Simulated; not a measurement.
Crystal: SrNbO3.

```
CELL_PARAMETERS angstrom
4.06969 0.00000 0.00000
0.00000 4.06969 0.00000
0.00000 0.00000 4.06969
ATOMIC_POSITIONS crystal
Nb 0.00000 0.00000 0.00000
Sr 0.50000 0.50000 0.50000
O 0.50000 0.00000 0.00000
O 0.00000 0.00000 0.50000
O 0.00000 0.50000 0.00000
```

The cell comes from a database or a generator and needn't be the stable form of this composition.

Base run:

| Property | Result |
| --- | --- |
| Program | unnamed code |
| Functional | PBEsol |
| Potentials or basis | all-electron LAPW, scalar-relativistic |
| Cutoff | 349 eV |
| Density cutoff | 1397 eV |
| Basis error allowed | 0.002 eV/atom |
| k mesh | 7 × 7 × 7 |
| Occupations | fermi-dirac, width 0.05 eV |
| Spin | no spin polarisation |

Its results: pressure -6.8 GPa.

Task: The run is repeated on the same cell with these changes: functional from PBEsol to LDA. What comes out?

Result: Pressure -11.2 GPa.

LDA binds more tightly than PBEsol, so the same cell stands under less pressure.

Caveats: an odd number of electrons without spin polarisation forces a metal; a magnetic or distorted state may lie lower.

Not every run made on this cell is shown here.

Wall-clock times with 5 atoms in the input: LDA band structure, 16 s; PBEsol band structure, 17 s. They ran on 4 threads of Arm Neoverse V1. Each time covers all that its run computed. The hosts were shared, and the program was a development build.
